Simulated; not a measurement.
**TlSbTe2: how the settings move a single-point run**

Question: which choices in the input matter for TlSbTe2?

Method: reference: DFT, PBE, PAW with the program's default frozen-core files, scalar-relativistic.

## Step 1: Starting point

Symmetry: R-3m, No. 166, trigonal system. The conventional cell has a = 4.425 Å, b = 4.425 Å, c = 23.303 Å, α = 90.00°, β = 90.00°, γ = 120.00°. Around Tl (site symmetry -3m) lie 6 Te at 3.31 Å. Sb (site symmetry -3m) has 6 Te at 3.11 Å as nearest neighbours. Te (site symmetry 3m) is surrounded by 3 Sb at 3.11 Å and 3 Tl at 3.31 Å.

Coordinates:

```xyz
4
Lattice="2.2125 1.2774 7.7677 -2.2125 1.2774 7.7677 0.0000 -2.5548 7.7677" Properties=species:S:1:pos:R:3 pbc="T T T"
Tl    0.0000    0.0000    0.0000
Sb    0.0000    0.0000   11.6515
Te    0.0000    0.0000    5.6626
Te    0.0000    0.0000   17.6404
```

## Step 2: Baseline

input.yaml reads:

```yaml
crystal:
  lattice:
    - [2.2124994778, 1.2773871691, 7.76767]
    - [-2.2124994778, 1.2773871691, 7.76767]
    - [0.0, -2.5547743382, 7.76767]
  atoms:
    - { symbol: Tl, position: [0.0, 0.0, 0.0] }
    - { symbol: Sb, position: [0.5, 0.5, 0.5] }
    - { symbol: Te, position: [0.243, 0.243, 0.243] }
    - { symbol: Te, position: [0.757, 0.757, 0.757] }
kpoints:
  mp_grid: { grid: [9, 9, 9] }
  band_path:
    path:
      - [0.0, 0.0, 0.0]
      - [0.5, 0.5, 0.5]
      - [0.8153043056, 0.1846956944, 0.5]
      - [0.5, -0.1846956944, 0.1846956944]
      - [0.5, 0.0, 0.0]
      - [0.0, 0.0, 0.0]
      - [0.3423478472, -0.3423478472, 0.0]
      - [0.6576521528, 0.0, 0.3423478472]
      - [0.5, 0.0, 0.5]
    npoints: 14
scf:
  occupations: { method: fermi_dirac, width: 0.05 }
hamiltonian:
  xc: pbe
  pseudopotentials: { kind: paw }
output:
  forces: true
  stress: true
  eigenvalues: true
  efg: { contact_densities: true }
  populations: true
  bader: true
  dos: { projected: true, de: 0.2, e_range: [-14, 8] }
  write_density: true
  write_potential: true
  elf: true
  volumetric_format: npy
```

Started as:

```bash
$ dft run input.yaml --threads 1 --pin off --max-ram 4096MiB --backend cpu --events-out ev --progress --plain --runs-dir out
```

From the output:

```text
[...]
Basis set: ecut = 420 eV, 2587 PW (Γ), FFT grids on a1−a2, a2, −a2+a3, exchange–correlation on 60×120×60 points (8 copies of the dense FFT grid, shifted against one another)
[...]
k-points: 85 of 729
[...]
SCF iter   1: F=—  HF=-31889.422720 eV  |F-HF|=—  |Δ(HF+E_count)|=         —  Δρ=7.82e-4  dr2=1.55e-3  ethr=1.77e-3  ⟨swp⟩=8.2  Hψ=13460  notcnv=0
preconditioner: auto → Resta (q_TF=auto, 2.393 Å⁻¹)  ε∞=4.1  [insulator: Δε(μ)=0.276 eV  Ē_g=10.042 eV  σ=0.050 eV  W_gap=0.54  n_scr=28 (ndim 8)  ℏωp=17.7 eV  f_vac=0.019  D(μ)=0.04/eV (n_scr^D=0)  ε∞_Penn≈4.1]
SCF iter   2: F=—  HF=-31889.419232 eV  |F-HF|=—  |Δ(HF+E_count)|=   3.49e-3  Δρ=4.62e-4  dr2=2.63e-4  ethr=2.58e-6  ⟨swp⟩=2.6  Hψ=6467  notcnv=0  defer=4
[...]
SCF iter   5: F=—  HF=-31889.419453 eV  |F-HF|=—  |Δ(HF+E_count)|=   1.29e-5  Δρ=2.14e-5  dr2=7.44e-7  ethr=1.73e-8  ⟨swp⟩=2.0  Hψ=4255  notcnv=0  defer=4
SCF iter   6: F=-31889.419454 eV  HF=-31889.419454 eV  |F-HF|=3.45e-8  |Δ(HF+E_count)|=   7.26e-7  Δρ=5.57e-6  dr2=5.91e-8  ethr=1.67e-10  ⟨swp⟩=10.3  Hψ=23952  notcnv=0
[...]
SCF converged after 6 iterations
Free energy (F): -31889.419454 eV
[...]
E sigma→0 (E₀):  -31889.419271 eV
[...]
Fermi energy:    9.035320 eV
[...]
  P = ⅓ Tr σ = 1.4051 GPa (14.051 kbar)
[...]
```

Wall time 58 s (1 thread of Arm Neoverse V2, shared host); peak memory 0.67 GiB.

## Step 3: Again, with ecutwfc 250 eV

input.yaml, as its differences from that of step 2:

```diff
@@ -35,7 +35,3 @@
   populations: true
-  bader: true
-  dos: { projected: true, de: 0.2, e_range: [-14, 8] }
-  write_density: true
-  write_potential: true
-  elf: true
-  volumetric_format: npy
+basis:
+  ecutwfc: "250 eV"
```

Started as:

```bash
$ dft run input.yaml --threads 1 --pin off --max-ram 4096MiB --backend cpu --events-out ev --progress --plain --runs-dir out
```

The log of the run, cut to the lines that bear on the results:

```text
Warning: basis.ecutwfc = 250 eV is below the records' recommended 420 eV, and the density's cutoff is lower with it unless basis.ecutrho_ratio is high enough to keep the records' density cutoff: compare with a run at a higher cutoff
[...]
Sb, Te, Tl: output.efg is read without spin–orbit coupling, which moves field gradients at and beside such atoms by some per cent and up to a factor of two; PAW files take it under magnetization.noncollinear and magnetization.spin_orbit
[...]
Pseudopotentials: kind: paw
Pseudopotential: Tl, paw, valence charge 13, recommended cutoff 420 eV (normal)
Pseudopotential: Sb, paw, valence charge 15, recommended cutoff 420 eV (normal)
Pseudopotential: Te, paw, valence charge 16, recommended cutoff 420 eV (normal)
Functional definition: PBE
[...]
Crystal: 4 atoms, lattice volume = 131.719 Å³
Basis set: ecut = 250 eV, 1191 PW (Γ), FFT grids on a1−a3, a2−a3, a3, exchange–correlation on 48×48×90 points (8 copies of the dense FFT grid, shifted against one another)
Bands: 36, of which v1, the nominal top of the filled ones, is band 30 counted from 1 (29 counted from 0)
Symmetry: 12 space group operations
Space group: R-3m (ITA 166), of the structure as read, at distance tolerance 5.1e-5 Å
k-points: 85 of 729
[...]
SCF iter   1: F=—  HF=-31886.039495 eV  |F-HF|=—  |Δ(HF+E_count)|=         —  Δρ=1.39e-2  dr2=1.08e-1  ethr=1.77e-3  ⟨swp⟩=7.6  Hψ=12535  notcnv=0
[...]
SCF iter   8: F=-31885.948646 eV  HF=-31885.948646 eV  |F-HF|=1.18e-8  |Δ(HF+E_count)|=   2.77e-8  Δρ=3.70e-6  dr2=3.78e-8  ethr=1.67e-10  ⟨swp⟩=5.0  Hψ=11893  notcnv=0
[...]
NSCF: frozen V_eff on 113 k-points
SCF converged after 8 iterations
Free energy (F): -31885.948646 eV
[...]
E sigma→0 (E₀):  -31885.948477 eV
Entropy (-TS):   -0.000337 eV (-0.084 meV/atom)
Fermi energy:    9.029768 eV
[...]
--- Forces (eV/Å), atoms counted from 1 ---
  atom   1  Tl     0.00000000     0.00000000     0.00000000
  atom   2  Sb     0.00000000    -0.00000000    -0.00000000
  atom   3  Te     0.00000000    -0.00000000    -0.24436622
  atom   4  Te    -0.00000000     0.00000000     0.24436622
[...]
--- Stress (GPa, compression-positive) ---
        1.689959       0.000000       0.000000
        0.000000       1.689959       0.000000
        0.000000       0.000000       1.243469
  P = ⅓ Tr σ = 1.5411 GPa (15.411 kbar)
--- Band table (eV; the first three rows and the last of 85) ---
[...]
--- Löwdin populations: 4 sites ---
  site symbol       q [e]
     0     Tl     13.1321
     1     Sb     14.6534
     2     Te     16.0426
     3     Te     16.0426
  spilling = 0.002157 (of n_electrons = 60.000000)
```

Run time: 18 s. Hardware: 1 thread of Arm Neoverse V2, shared host; peak memory 0.52 GiB.

Changing the cutoff moves the energy by +867.7 meV/atom, and the largest force goes from 0.30 to 0.24 eV/Å. The lower cutoff gives the higher energy: the smaller basis describes the state less well. The log warns that the cutoff is under what these potentials recommend, so the shift is basis error. The variant is not converged in its settings.

## Step 4: Variant: starting moments, spin_polarized true

input.yaml, as its differences from that of step 2:

```diff
@@ -6,6 +6,6 @@
   atoms:
-    - { symbol: Tl, position: [0.0, 0.0, 0.0] }
-    - { symbol: Sb, position: [0.5, 0.5, 0.5] }
-    - { symbol: Te, position: [0.243, 0.243, 0.243] }
-    - { symbol: Te, position: [0.757, 0.757, 0.757] }
+    - { symbol: Tl, position: [0.0, 0.0, 0.0], spin: 2.0 }
+    - { symbol: Sb, position: [0.5, 0.5, 0.5], spin: 2.0 }
+    - { symbol: Te, position: [0.243, 0.243, 0.243], spin: 3.0 }
+    - { symbol: Te, position: [0.757, 0.757, 0.757], spin: 1.0 }
 kpoints:
@@ -35,7 +35,3 @@
   populations: true
-  bader: true
-  dos: { projected: true, de: 0.2, e_range: [-14, 8] }
-  write_density: true
-  write_potential: true
-  elf: true
-  volumetric_format: npy
+magnetization:
+  spin_polarized: true
```

Started as:

```bash
$ dft run input.yaml --threads 1 --pin off --max-ram 4096MiB --backend cpu --events-out ev --progress --plain --runs-dir out
```

The log of the run, cut to the lines that bear on the results:

```text
[...]
Sb, Te, Tl: output.efg is read without spin–orbit coupling, which moves field gradients at and beside such atoms by some per cent and up to a factor of two; PAW files take it under magnetization.noncollinear and magnetization.spin_orbit
[...]
[... 5 set-up lines as earlier in the session ...]
[...]
Crystal: 4 atoms, lattice volume = 131.719 Å³
Basis set: ecut = 420 eV, 2587 PW (Γ), FFT grids on a1−a3, a2−a3, a3, exchange–correlation on 60×60×120 points (8 copies of the dense FFT grid, shifted against one another)
Bands: 41, of which v1, the nominal top of the filled ones, is band 30 counted from 1 (29 counted from 0)
Symmetry: 6 space group operations
Space group: R3m (ITA 160), of the structure as read, at distance tolerance 5.1e-5 Å
[...]
WARN: the starting moments were not kept: the SCF closed with an absolute magnetisation of 1.2e-5 μB, where they sum to 8 μB in size (4 sites). That is at most 0.1 of that sum. Measured as dr2_m measures the in/out step, that magnetisation stands 5.4e-12 eV from none, at or under the [...]
Per-site moments (μB) at R_I (Å): [(1.4155826693040771e-8, 1.365497080850026), (-1.0528687350681037e-6, 1.2841270532603013), (2.1654355806114946e-6, 1.284127053260302), (-1.7113506205441031e-6, 1.2841270532603013)]
Free energy (F): -31889.419454 eV
[...]
E sigma→0 (E₀):  -31889.419271 eV
Entropy (-TS):   -0.000367 eV (-0.092 meV/atom)
Fermi energy:    9.035374 eV
[...]
--- Forces (eV/Å), atoms counted from 1 ---
  atom   1  Tl    -0.00000000    -0.00000000    -0.00000689
  atom   2  Sb    -0.00000000    -0.00000000    -0.00000130
  atom   3  Te    -0.00000000    -0.00000000    -0.29515458
  atom   4  Te     0.00000000     0.00000000     0.29515441
[...]
--- Stress (GPa, compression-positive) ---
        1.570706       0.000000       0.000000
        0.000000       1.570706       0.000000
        0.000000       0.000000       1.073743
  P = ⅓ Tr σ = 1.4051 GPa (14.051 kbar)
--- Band table (eV; the first three rows and the last of 170) ---
[...]
--- Löwdin populations: 4 sites ---
  site symbol       q [e]    m [muB]
     0     Tl     13.1355     0.0000
     1     Sb     14.6695    -0.0000
     2     Te     16.0366     0.0000
     3     Te     16.0366    -0.0000
  spilling = 0.002031 (of n_electrons = 60.000000)
```

Wall time 3.6 min (1 thread of Arm Neoverse V2, shared host); peak memory 0.9 GiB.

With the changed spin polarisation the energy stays within 0.5 meV/atom: no moment survives, so both runs end on the same non-magnetic state.

## Step 5: Comparison

```csv
run,ending,energy change,pressure (GPa),gap (eV),force (eV/Å),cycles,time
reference,converged,0,1.4,0.01,0.30,6,58 s
1: ecutwfc 250 eV,converged,+867.7 meV/atom,1.5,0.02,0.24,8,18 s
"2: starting moments, spin_polarized true",converged,0.0 meV/atom,1.4,0.01,0.30,15,3.6 min
```

Times don't compare one to one where runs were asked for different outputs or read a saved state (see the inputs); cycles may leave out searches for a lower state.

Residual by cycle in the longest SCF loop of each run; runs are numbered as in the table. The quantity is the density residual dr2, in eV.

```csv
cycle,reference,run 1,run 2
1,0.00155,0.108,0.695
2,2.6e-4,0.0135,0.396
4,1.0e-5,6.6e-5,0.00697
5,7.4e-7,2.0e-5,7.5e-4
6,5.9e-8,3.9e-6,2.2e-4
7,-,6.4e-7,9.7e-5
9,-,-,1.6e-5
10,-,-,8.2e-6
11,-,-,2.0e-6
12,-,-,2.3e-7
14,-,-,3.2e-9
15,-,-,2.2e-10
```

Of the converged runs whose energies compare with the reference's, «ecutwfc 250 eV» moves the energy most (+867.7 meV/atom) and «starting moments, spin_polarized true» least (0.0 meV/atom). Run 1 ran under the cutoff that the potentials recommend, as the log warns, so basis error is mixed into its values. Of the variants the dearest is «starting moments, spin_polarized true» (3.6 min), the cheapest «ecutwfc 250 eV» (18 s), on a shared host.
